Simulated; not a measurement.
**Levels of theory for PtSe2 (P-3m1)**

What experiment reports for this phase, and the runs try to reproduce:
- lattice constant a: 3.7278 Å (a of the 1T cell; literature experimental value used as calculation input; measurement temperature not stated; quoted in “Metal-to-insulator transition in Pt-doped TiSe2 driven by emergent network of narrow transport channels”, 2019, arxiv:1912.08246)
- lattice constant c: 5.0813 Å (c of the 1T cell; literature experimental value used as calculation input; measurement temperature not stated; quoted in “Metal-to-insulator transition in Pt-doped TiSe2 driven by emergent network of narrow transport channels”, 2019, arxiv:1912.08246)

The calculated numbers come from a PAW code. Non-magnetic throughout.

A 3-atom cell of PtSe2 started from a crystallographic database, relaxed with r2SCAN+rVV10. The symmetry is P-3m1 (No. 164, trigonal); a = 3.729 Å, c = 5.277 Å in the conventional setting, 21.18 Å³ an atom. Around Pt lie 6 Se at 2.51 Å; around Se lie 3 Pt at 2.51 Å.

```
Pt Se
1.0
     3.72866    0.00000    0.00000
    -1.86433    3.22911    0.00000
     0.00000    0.00000    5.27703
Pt Se
1 2
Cartesian
  0.0000 0.0000 0.0000
  0.0000 2.1527 1.2993
  1.8643 1.0764 3.9777
```

Band edges at fixed r2SCAN+rVV10 geometry:

| level | k mesh | gap (eV) | kind | edges | least direct gap (eV) | rough cost |
| --- | --- | --- | --- | --- | --- | --- |
| LDA | 12×12×6 | none (overlap 0.22) | – | – | – | 6 core-seconds |
| PBE | 12×12×6 | none (overlap 0.16) | – | – | – | 8 core-seconds |
| PBE+SOC | 12×12×6 | none (overlap 0.21) | – | – | – | 40 core-seconds |
| r2SCAN | 12×12×6 | none (overlap 0.04) | – | – | – | 13 core-seconds |
| HSE06 | 6×6×4 | 0.10 | indirect | Γ → (0, 1/4, 1/3) | 1.00 | 2.7 core-minutes |

All runs use a smearing of 0.02 eV.
Wave cutoffs: 420 eV, 500 eV (r2SCAN).
Points off the special ones are mesh points or PBE's searched band edges, reused at the other levels. Set aside, since their points miss a band edge that the other levels read or their mesh is too coarse: PBE0.
Costs come from shared machines and give only the order; PBE's includes the band path.

With HSE06 the valence top lies at Γ and the conduction bottom at k = (0, 1/4, 1/3), 0.10 eV higher; the smallest vertical gap, at k = (0, 1/4, 1/3), is 1.00 eV. With PBE+SOC the bands overlap by 0.21 eV (counted from 1, band 50 peaks at Γ and band 51 bottoms out at K): no gap.

The levels disagree on the kind of gap: indirect with HSE06; no gap with LDA, PBE, PBE+SOC, r2SCAN.

Set against measured values:
- Lattice constant a, measured 3.7278 Å: PBE-D3(BJ) 3.771 (+1.2 %), r2SCAN+rVV10 3.729 (0.0 %), PBE-D4 3.772 (+1.2 %).
- Lattice constant c, measured 5.0813 Å: PBE-D3(BJ) 4.825 (-5.0 %), r2SCAN+rVV10 5.277 (+3.9 %), PBE-D4 4.827 (-5.0 %).
The calculated lattice is static; the measured one holds thermal expansion and zero-point motion. Reports marked as nanostructured, strained, doped, implanted or mixed samples, and transport gaps, were set aside.

Only the levels marked +SOC include spin-orbit coupling.

Overlapping bands make a metal at that level, for which these meshes are coarse; small forces, stresses and energy differences are uncertain.

Coordinates of k points refer to the reciprocal vectors of the primitive cell of the runs.

The meshes of the hybrids are coarse, so their gaps aren't converged to the digits shown.
